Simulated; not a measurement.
Wanted: the native input for a run.

* Task: band structure
* Functional: LDA
* Potentials or basis: built-in PAW
* Cutoff: 420 eV (not typed: the program's choice for these potentials)
* k mesh: 7 × 7 × 7
* Occupations: fermi-dirac, width 0.05 eV
* Spin: spin-orbit coupling, no magnetisation
* Path: [["G", "X", "M", "G", "R", "X"], ["M", "R"]]
* Points for each segment of the path: 14

TiRh:

```xyz
2
Lattice="3.1152 0.0000 0.0000 0.0000 3.1152 0.0000 0.0000 0.0000 3.1152" Properties=species:S:1:pos:R:3 pbc="T T T"
Rh    0.0000    0.0000    0.0000
Ti    1.5576    1.5576    1.5576
```

The cell comes from a database or a generator and needn't be the stable form of this composition.

One way to write it, as run:

input.yaml

```yaml
crystal:
  lattice:
    - [3.115202, 0.0, 0.0]
    - [0.0, 3.115202, 0.0]
    - [0.0, 0.0, 3.115202]
  atoms:
    - { symbol: Rh, position: [0.0, 0.0, 0.0] }
    - { symbol: Ti, position: [0.5, 0.5, 0.5] }
hamiltonian:
  xc: lda
  pseudopotentials: { kind: paw_fr }
magnetization:
  noncollinear: true
  spin_orbit: true
kpoints:
  mp_grid: { grid: [7, 7, 7] }
  band_path:
    path:
      - [[0.0, 0.0, 0.0], [0.0, 0.5, 0.0], [0.5, 0.5, 0.0], [0.0, 0.0, 0.0], [0.5, 0.5, 0.5], [0.0, 0.5, 0.0]]
      - [[0.5, 0.5, 0.0], [0.5, 0.5, 0.5]]
    npoints: 14
scf:
  occupations: { method: fermi_dirac, width: 0.05 }
  n_extra_bands: 6
output:
  forces: true
  stress: true
  eigenvalues: true
  fatbands: false
```

Potentials or basis: built-in PAW.

Launch:

```console
$ dft run input.yaml --threads 2 --pin off --max-ram 5632MiB --backend cpu --events-out ev --progress --plain --runs-dir out
```

It gave:

The pressure is -13.4 GPa. The band gap on the k mesh is none (metal or under the smearing width).

Caveat: the PAW data sets come from PBE, with cores solved anew for the run's functional, which leaves a small shift of forces and pressure.

Run time: 11 s on 2 threads of Arm Neoverse V1, with other jobs on the host, peak memory 0.42 GiB.
